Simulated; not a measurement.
NbRh: the effect of functional

NbRh:

```xyz
2
Lattice="2.8608 0.0000 0.0000 0.0000 2.8608 0.0000 0.0000 0.0000 3.8342" Properties=species:S:1:pos:R:3 pbc="T T T"
Rh    1.4304    1.4304    1.9171
Nb    0.0000    0.0000    0.0000
```

The cell isn't the ideal one: volume scaled by 1.02.

Alike in all runs:

| Quantity | Value |
| --- | --- |
| Program | unnamed code |
| Task | single point |
| Potentials or basis | built-in PAW |
| k mesh | 9 × 9 × 7 |
| Occupations | fermi-dirac, width 0.05 eV |
| Spin | no spin polarisation |

```tsv
functional	cutoff	pressure (GPa)
LDA	420 eV (not typed: the program's choice for these potentials)	-10.4
PBEsol	420 eV (not typed: the program's choice for these potentials)	-5.6
r2SCAN	500 eV (not typed: the program's choice for these potentials)	?
```

What does the run with functional r2SCAN give?

Pressure -1.1 GPa.

Caveats: the PAW data sets come from PBE, with cores solved anew for the run's functional, which leaves a small shift of forces and pressure.

Runs at the PBE level aren't shown here.

Wall time of the runs with 2 atoms in the input: LDA single point, 1.4 s; PBEsol single point, 1.5 s; r2SCAN single point, 4.9 s. They ran on 2 threads of AMD EPYC (Zen 3). This isn't a like-for-like benchmark. The hosts were shared, so the times are rough. The program was a development build.
